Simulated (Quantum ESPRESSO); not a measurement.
# CrSBr (Pmmn) in Quantum ESPRESSO: equation of state, part 2 of 2

Quantum ESPRESSO 7.5. The steps go on from the part before.

## (3) Single point, PBEsol, collinear spin, ferromagnetic start, 22.61 Å³/atom

File pw.in:

```
&CONTROL
  calculation = 'scf'
  prefix = 'pwscf'
  outdir = './tmp'
  pseudo_dir = './pseudo'
  tprnfor = .true.
  tstress = .true.
  disk_io = 'nowf'
/
&SYSTEM
  ibrav = 0
  nat = 6
  ntyp = 3
  ecutwfc = 45
  ecutrho = 360
  nbnd = 40
  occupations = 'smearing'
  smearing = 'fd'
  degauss = 0.00367493
  nspin = 2
  starting_magnetization(1) = 0
  starting_magnetization(2) = 0.2143
  starting_magnetization(3) = 0
/
&ELECTRONS
  conv_thr = 1.2d-09
  electron_maxstep = 120
  mixing_beta = 0.3
/
ATOMIC_SPECIES
Br    79.9040 br_pbesol_v1.4.uspp.F.UPF
Cr    51.9961 cr_pbesol_v1.5.uspp.F.UPF
S     32.0600 s_pbesol_v1.4.uspp.F.UPF
CELL_PARAMETERS angstrom
   3.4926062724    0.0000000000    0.0000000000
   0.0000000000    4.6912008382    0.0000000000
   0.0000000000    0.0000000000    8.2805954384
ATOMIC_POSITIONS crystal
Br     0.5000000000    0.5000000000    0.3340421400
Br     0.0000000000    0.0000000000    0.6659578600
Cr     0.0000000000    0.5000000000    0.1212566000
Cr     0.5000000000    0.0000000000    0.8787434000
S      0.0000000000    0.0000000000    0.0704985700
S      0.5000000000    0.5000000000    0.9295014300
K_POINTS automatic
8 6 3 0 0 0
```

Potentials or basis: GBRV 1.5 PBEsol.

On the command line:

```sh
$ OMP_NUM_THREADS=1 mpirun -n 2 pw.x -nk 2 -in pw.in > pw.out
```

Run time: 4.3 min. Hardware: 2 MPI ranks of Arm Neoverse V1, shared host; peak memory 0.78 GiB.

The run converged. Its results:

```yaml
Free_energy: -6532.8176 eV
Pressure: -0.2 GPa
Largest_force: 0.103 eV/Å
Band_gap_on_the_k_mesh: 0.28 eV, direct
Net_moment: 6.00 μB per cell
Absolute_moment: 6.60 μB per cell
Site_moments: Br +0.01; Cr +2.67; S -0.09 μB
Valence_electrons_inside_the_program's_atomic_spheres: Br 4.66; Cr 11.82; S 4.02
```

Caveat: an odd mesh through Γ misses points on the zone boundary, where band edges often lie; only a ferromagnetic start was run, and an antiferromagnetic order may lie lower in energy.

## (4) Single point, PBEsol, collinear spin, ferromagnetic start, 23.08 Å³/atom

Changes to pw.in since step 3:

```diff
@@ -34,5 +34,5 @@
 CELL_PARAMETERS angstrom
-   3.4926062724    0.0000000000    0.0000000000
-   0.0000000000    4.6912008382    0.0000000000
-   0.0000000000    0.0000000000    8.2805954384
+   3.5166939734    0.0000000000    0.0000000000
+   0.0000000000    4.7235549699    0.0000000000
+   0.0000000000    0.0000000000    8.3377047978
 ATOMIC_POSITIONS crystal
```

On the command line:

```sh
$ OMP_NUM_THREADS=1 mpirun -n 2 pw.x -nk 2 -in pw.in > pw.out
```

It took 4.4 min on 2 MPI ranks of Arm Neoverse V1, shared host; peak memory 0.8 GiB.

The run converged. Its results:

* Free energy: -6532.8025 eV
* Pressure: -1.6 GPa
* Largest force: 0.227 eV/Å
* Band gap on the k mesh: 0.26 eV, direct
* Net moment: 6.00 μB per cell
* Absolute moment: 6.66 μB per cell
* Site moments: Br +0.01; Cr +2.70; S -0.10 μB
* Valence electrons inside the program's atomic spheres: Br 4.70; Cr 11.83; S 4.05

Caveat: an odd mesh through Γ misses points on the zone boundary, where band edges often lie; only a ferromagnetic start was run, and an antiferromagnetic order may lie lower in energy.

## (5) Single point, PBEsol, collinear spin, ferromagnetic start, 23.55 Å³/atom

Changes to pw.in since step 4:

```diff
@@ -34,5 +34,5 @@
 CELL_PARAMETERS angstrom
-   3.5166939734    0.0000000000    0.0000000000
-   0.0000000000    4.7235549699    0.0000000000
-   0.0000000000    0.0000000000    8.3377047978
+   3.5404561400    0.0000000000    0.0000000000
+   0.0000000000    4.7554718500    0.0000000000
+   0.0000000000    0.0000000000    8.3940423500
 ATOMIC_POSITIONS crystal
```

On the command line:

```sh
$ OMP_NUM_THREADS=1 mpirun -n 2 pw.x -nk 2 -in pw.in > pw.out
```

It took 4.6 min on 2 MPI ranks of Arm Neoverse V1, shared host; peak memory 0.82 GiB.

It converged, with:

* Free energy: -6532.7638 eV
* Pressure: -2.8 GPa
* Largest force: 0.342 eV/Å
* Band gap on the k mesh: 0.24 eV, direct
* Net moment: 6.00 μB per cell
* Absolute moment: 6.72 μB per cell
* Site moments: Br +0.00; Cr +2.73; S -0.11 μB
* Valence electrons inside the program's atomic spheres: Br 4.75; Cr 11.85; S 4.08

Caveat: an odd mesh through Γ misses points on the zone boundary, where band edges often lie; only a ferromagnetic start was run, and an antiferromagnetic order may lie lower in energy.

## (6) Single point, PBEsol, collinear spin, ferromagnetic start, 24.03 Å³/atom

Changes to pw.in since step 5:

```diff
@@ -34,5 +34,5 @@
 CELL_PARAMETERS angstrom
-   3.5404561400    0.0000000000    0.0000000000
-   0.0000000000    4.7554718500    0.0000000000
-   0.0000000000    0.0000000000    8.3940423500
+   3.5639035527    0.0000000000    0.0000000000
+   0.0000000000    4.7869659589    0.0000000000
+   0.0000000000    0.0000000000    8.4496336545
 ATOMIC_POSITIONS crystal
```

Potentials or basis: GBRV 1.5 PBEsol.

On the command line:

```sh
$ OMP_NUM_THREADS=1 mpirun -n 2 pw.x -nk 2 -in pw.in > pw.out
```

It took 4.5 min on 2 MPI ranks of Arm Neoverse V1, shared host; peak memory 0.84 GiB.

The run converged. Its results:

| Property | Result |
| --- | --- |
| Free energy | -6532.7041 eV |
| Pressure | -4.0 GPa |
| Largest force | 0.447 eV/Å |
| Band gap on the k mesh | 0.22 eV, direct |
| Net moment | 6.00 μB per cell |
| Absolute moment | 6.78 μB per cell |
| Site moments | Br -0.00; Cr +2.75; S -0.12 μB |
| Valence electrons inside the program's atomic spheres | Br 4.79; Cr 11.86; S 4.11 |

Caveat: an odd mesh through Γ misses points on the zone boundary, where band edges often lie; only a ferromagnetic start was run, and an antiferromagnetic order may lie lower in energy.

## (7) Single point, PBEsol, collinear spin, ferromagnetic start, 24.50 Å³/atom

Changes to pw.in since step 6:

```diff
@@ -34,5 +34,5 @@
 CELL_PARAMETERS angstrom
-   3.5639035527    0.0000000000    0.0000000000
-   0.0000000000    4.7869659589    0.0000000000
-   0.0000000000    0.0000000000    8.4496336545
+   3.5870464321    0.0000000000    0.0000000000
+   0.0000000000    4.8180510244    0.0000000000
+   0.0000000000    0.0000000000    8.5045029430
 ATOMIC_POSITIONS crystal
```

On the command line:

```sh
$ OMP_NUM_THREADS=1 mpirun -n 2 pw.x -nk 2 -in pw.in > pw.out
```

It took 4.7 min on 2 MPI ranks of Arm Neoverse V1, shared host; peak memory 0.84 GiB.

The run converged. Its results:

```
Free energy                                           : -6532.6256 eV
Pressure                                              : -5.0 GPa
Largest force                                         : 0.545 eV/Å
Band gap on the k mesh                                : 0.20 eV, direct
Net moment                                            : 6.00 μB per cell
Absolute moment                                       : 6.84 μB per cell
Site moments                                          : Br -0.01; Cr +2.78; S -0.13 μB
Valence electrons inside the program's atomic spheres : Br 4.83; Cr 11.88; S 4.14
```

Caveat: an odd mesh through Γ misses points on the zone boundary, where band edges often lie; only a ferromagnetic start was run, and an antiferromagnetic order may lie lower in energy.

## (8) Single point, PBEsol, collinear spin, ferromagnetic start, 24.97 Å³/atom

Changes to pw.in since step 7:

```diff
@@ -34,5 +34,5 @@
 CELL_PARAMETERS angstrom
-   3.5870464321    0.0000000000    0.0000000000
-   0.0000000000    4.8180510244    0.0000000000
-   0.0000000000    0.0000000000    8.5045029430
+   3.6098944776    0.0000000000    0.0000000000
+   0.0000000000    4.8487400749    0.0000000000
+   0.0000000000    0.0000000000    8.5586732120
 ATOMIC_POSITIONS crystal
```

On the command line:

```sh
$ OMP_NUM_THREADS=1 mpirun -n 2 pw.x -nk 2 -in pw.in > pw.out
```

Run time: 4.9 min. Hardware: 2 MPI ranks of Arm Neoverse V1, shared host; peak memory 0.86 GiB.

The run converged. Its results:

```
Free energy                                           : -6532.5305 eV
Pressure                                              : -5.8 GPa
Largest force                                         : 0.661 eV/Å
Band gap on the k mesh                                : 0.19 eV, direct
Net moment                                            : 6.00 μB per cell
Absolute moment                                       : 6.91 μB per cell
Site moments                                          : Br -0.01; Cr +2.81; S -0.14 μB
Valence electrons inside the program's atomic spheres : Br 4.87; Cr 11.89; S 4.17
```

Caveat: an odd mesh through Γ misses points on the zone boundary, where band edges often lie; only a ferromagnetic start was run, and an antiferromagnetic order may lie lower in energy.

## (9) Equation of state, PBEsol, collinear spin, ferromagnetic start

Potentials or basis: GBRV 1.5 PBEsol.

This step only gathers the single runs of the series.

Results:

```yaml
Equilibrium_volume: 22.57 Å³/atom
Bulk_modulus_at_fixed_shape_and_positions: 73 GPa
Pressure_derivative_of_the_bulk_modulus: 4.6
```

Energy against volume, from the lowest point:
| volume (Å³/atom) | energy (meV/atom) |
| --- | --- |
| 22.141 | 1.90 |
| 22.612 | 0.00 |
| 23.083 | 2.52 |
| 23.554 | 8.97 |
| 24.026 | 18.93 |
| 24.497 | 32.01 |
| 24.968 | 47.86 |

Caveat: the cell was scaled at fixed shape and fractional positions, which overstates the stiffness of a crystal with free parameters, most of all of layers and chains.
